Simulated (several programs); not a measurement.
Ba2MgWO6 (Fm-3m) from semi-empirical methods to plane-wave DFT

A 10-atom cell of Ba2MgWO6 started from a crystallographic database, relaxed with r2SCAN in the unnamed code, was computed with several methods. Space group Fm-3m (No. 225), cubic; conventional cell a = 8.113 Å, 13.35 Å³ an atom. Ba has 12 O at 2.87 Å; Mg has 6 O at 2.13 Å; W has 6 O at 1.93 Å; O has 1 W at 1.93 Å and 1 Mg at 2.13 Å and 4 Ba at 2.87 Å. No spin polarisation and no zero-point or thermal motion.

```
CELL_PARAMETERS angstrom
0.00000 4.05646 4.05646
4.05646 0.00000 4.05646
4.05646 4.05646 0.00000
ATOMIC_POSITIONS crystal
Ba 0.25000 0.25000 0.25000
Ba 0.75000 0.75000 0.75000
Mg 0.00000 0.00000 0.00000
W 0.50000 0.50000 0.50000
O 0.73802 0.26198 0.26198
O 0.26198 0.73802 0.26198
O 0.26198 0.73802 0.73802
O 0.73802 0.26198 0.73802
O 0.26198 0.26198 0.73802
O 0.73802 0.73802 0.26198
```

Gaps and times are for a single point on this cell; volume and bulk modulus come from each method's own relaxation or energy curve at fixed shape, which is too stiff where a cell has free coordinates or axes. Times are rough, from shared hosts (Arm Neoverse V1; NVIDIA H100 80GB HBM3), and each method has its own mesh and cell size. A double dagger marks a value from a curve with shape and coordinates held. PM6 (MOPAC), PM7 (MOPAC) treat a cluster of cells at its zone centre, which samples few k points: where these miss a band edge, the gap comes out too large for that reason alone. Gaps from k meshes are read at a limited set of points (mesh, symmetry points, PBE's band edges), so each method's own least gap may be somewhat smaller. xTB and the PM methods were fitted mostly to molecules, and can miss a solid's gap by electronvolts. Minimal bases can be far off for gaps. Times of the plane-wave rungs are withheld (a dash), since they come from other jobs, hosts and meshes; the meshes of hybrids and Hartree-Fock don't converge their gaps to the digits shown. GLLB-SC's gap includes the derivative discontinuity. d marks a direct gap, i an indirect one (no mark: not told apart), a dash a value that wasn't computed or didn't pass its checks.

```json
{"method": "light PBE (260 eV, its own mesh)", "kind": "light plane-wave", "gap (eV)": "2.92 i", "own volume (Å³/atom)": "–", "bulk modulus (GPa)": "–", "atoms computed": "10", "processor time": "2.1 s"}
{"method": "PBE", "kind": "semilocal", "gap (eV)": "2.99 i", "own volume (Å³/atom)": "13.65", "bulk modulus (GPa)": "157‡", "atoms computed": "10", "processor time": "–"}
{"method": "PBE+SOC", "kind": "semilocal", "gap (eV)": "2.96 i", "own volume (Å³/atom)": "–", "bulk modulus (GPa)": "–", "atoms computed": "10", "processor time": "–"}
{"method": "PM6 (MOPAC)", "kind": "semi-empirical", "gap (eV)": "3.75", "own volume (Å³/atom)": "–", "bulk modulus (GPa)": "–", "atoms computed": "cluster", "processor time": "–"}
{"method": "PM7 (MOPAC)", "kind": "semi-empirical", "gap (eV)": "3.10", "own volume (Å³/atom)": "–", "bulk modulus (GPa)": "–", "atoms computed": "cluster", "processor time": "–"}
{"method": "r2SCAN", "kind": "semilocal", "gap (eV)": "3.33 i", "own volume (Å³/atom)": "13.35", "bulk modulus (GPa)": "175‡", "atoms computed": "10", "processor time": "–"}
{"method": "PBE/SZV (CP2K)", "kind": "small basis", "gap (eV)": "2.23 i", "own volume (Å³/atom)": "–", "bulk modulus (GPa)": "–", "atoms computed": "10", "processor time": "–"}
{"method": "HSE06", "kind": "hybrid", "gap (eV)": "4.34 i", "own volume (Å³/atom)": "–", "bulk modulus (GPa)": "–", "atoms computed": "10", "processor time": "–"}
{"method": "PBE0", "kind": "hybrid", "gap (eV)": "5.10 i", "own volume (Å³/atom)": "–", "bulk modulus (GPa)": "–", "atoms computed": "10", "processor time": "–"}
{"method": "PBE/DZVP (CP2K)", "kind": "small basis", "gap (eV)": "2.97 i", "own volume (Å³/atom)": "13.70‡", "bulk modulus (GPa)": "156‡", "atoms computed": "10", "processor time": "–"}
{"method": "GLLB-SC (GPAW)", "kind": "model potential", "gap (eV)": "5.07", "own volume (Å³/atom)": "–", "bulk modulus (GPa)": "–", "atoms computed": "10", "processor time": "–"}
```

Against HSE06 (4.34 eV) the nearest gap at the points sampled is that of PM6 (MOPAC) (-0.59 eV) and the farthest that of PBE/SZV (CP2K) (-2.11 eV). HSE06 is only a yardstick of convenience: for gaps this wide it usually falls short of measured ones, so a larger value can be the better one.

Volumes against r2SCAN's: PBE +2.3 %.

Runs without a result: GFN1-xTB (tblite) (single point), GFN2-xTB (tblite) (single point).

Only the rows marked +SOC include spin-orbit coupling.
